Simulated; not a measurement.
The system is P2W.

```
W P
1.0
     4.25000   -1.58400    0.00000
     4.25000    1.58400    0.00000
    -3.66134    0.00000    6.50659
W P
2 4
Cartesian
  -1.2420 0.0000 4.5969
  6.0807 0.0000 1.9097
  1.2017 0.0000 3.9248
  3.6370 0.0000 2.5818
  3.7539 0.0000 6.3498
  1.0848 0.0000 0.1568
```

```yaml
Program: an electronic-structure code
Task: relaxation of cell and atoms
Functional: PBEsol
Potentials_or_basis: built-in PAW
Cutoff: "420 eV (not typed: the program's choice for these potentials)"
k_mesh: 9 × 9 × 4
Occupations: fermi-dirac, width 0.05 eV
Spin: no spin polarisation
```

At the start: volume 14.60 Å³/atom.

Problem. How do energy, volume and symmetry change on relaxing?

Solution. It ends after 7 steps and the volume is 14.42 Å³/atom (-1.2 %); space group C2/m (No. 12, to 0.05 Å).

Step by step:
| step | energy change (eV) | largest force (eV/Å) | volume (Å³) |
| --- | --- | --- | --- |
| 1 | 0.0000 | 0.1633 | 87.60 |
| 2 | -0.0100 | 0.1239 | 86.06 |
| 3 | -0.0130 | 0.0480 | 86.52 |
| 4 | -0.0134 | 0.0264 | 86.54 |
| 5 | -0.0134 | 0.0112 | 86.52 |
| 6 | -0.0135 | 0.0070 | 86.53 |
| 7 | -0.0131 | 0.0071 | 86.53 |

Final structure:
```
CELL_PARAMETERS angstrom
4.23013 -1.57377 0.00483
4.23013 1.57377 0.00483
-3.63683 0.00000 6.49481
ATOMIC_POSITIONS crystal
W 0.15738 0.15738 0.70604
W 0.84262 0.84262 0.29396
P 0.39852 0.39852 0.60021
P 0.60148 0.60148 0.39979
P 0.86143 0.86143 0.97518
P 0.13857 0.13857 0.02482
```

Caveat: the plane-wave basis is chosen anew once the cell has moved, so the energies of steps on either side of that aren't comparable; the PAW data sets come from PBE, with cores solved anew for the run's functional, which leaves a small shift of forces and pressure.

Cost: a run of the PBEsol cell relaxation behind this (6 atoms in its input) took 61 s of wall time on one thread of Intel Xeon at 2.3 GHz, with a peak memory of 0.55 GiB. Command: `dft run input.yaml --threads 1 --pin off --max-ram 3584MiB --backend cpu --events-out ev --progress --plain --runs-dir out`. The host was shared with other jobs. The program was a development build.
